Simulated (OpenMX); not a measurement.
## SnS under changes of volume

One of the cells (24.863 Å³/atom); the others are scaled copies at fixed shape and fractional positions:

```
CELL_PARAMETERS angstrom
2.07400 -5.74000 0.00000
2.07400 5.74000 0.00000
0.00000 0.00000 4.17700
ATOMIC_POSITIONS crystal
Sn 0.12000 0.88000 0.75000
Sn 0.88000 0.12000 0.25000
S 0.34900 0.65100 0.75000
S 0.65100 0.34900 0.25000
```

Measurements of this composition are mostly on another form, of space group No. 62.

* Program: OpenMX 3.8.5
* Functional: LDA
* Potentials or basis: OpenMX 2013 LDA set, Sn7.0-s3p2d2, S7.0-s2p2d1f1, fixed grid of 54 × 54 × 56 points
* k mesh: 7 × 7 × 7
* Occupations: fermi-dirac, width 0.05 eV
* Spin: no spin polarisation

| volume (Å³/atom) | energy over the lowest point (meV/atom) | gap on the mesh (eV) | largest force (eV/Å) |
| --- | --- | --- | --- |
| 23.371 | 0.00 | 0.10 | 0.239 |
| 23.869 | 7.08 | 0.13 | 0.160 |
| 24.366 | 17.89 | 0.18 | 0.223 |
| 24.863 | ? | ? | ? |
| 25.360 | 48.57 | 0.42 | 0.495 |
| 25.858 | 67.71 | 0.60 | 0.606 |
| 26.355 | 89.09 | 0.84 | 0.681 |

Q: What does the run at 24.863 Å³/atom give?

A: Energy over the lowest point 31.84 meV/atom; gap on the mesh 0.28 eV; largest force 0.355 eV/Å.

Worked out: A Birch-Murnaghan fit of order 3 (a polynomial in V^(-2/3)) to the other rows has its minimum at 22.80 Å³/atom, just outside them, with B0 = V·E''(V) = 71 GPa and B' = 5.0 at fixed shape and positions, which overstates the stiffness. It gives 31.81 meV/atom at 24.863 Å³/atom, against the run's 31.84. A parabola through the other rows of the gap, of slope 6.22 eV per unit of ln V there, gives 0.28 eV, against the run's 0.28.

Energies are extrapolated to zero smearing.

Caveats: the basis has few d functions beyond the semicore shells, which can make volumes several per cent too large; spin-orbit coupling is left out, which moves the levels of the heavy elements; an odd mesh through Γ misses points on the zone boundary, where band edges often lie; the cell was measured hot, at 905 K; the basis of atomic orbitals isn't converged, which shifts pressures, moduli and gaps.

Time and hardware: 7 timed runs behind this (LDA single point; inputs of 4 atoms) took 1.9 to 2.4 min of wall time each (median 2.3 min), on one thread of Arm Neoverse V2. Launch command: `openmx SnS.dat -nt 1 > SnS.std`. The hosts were shared, so the times are rough.
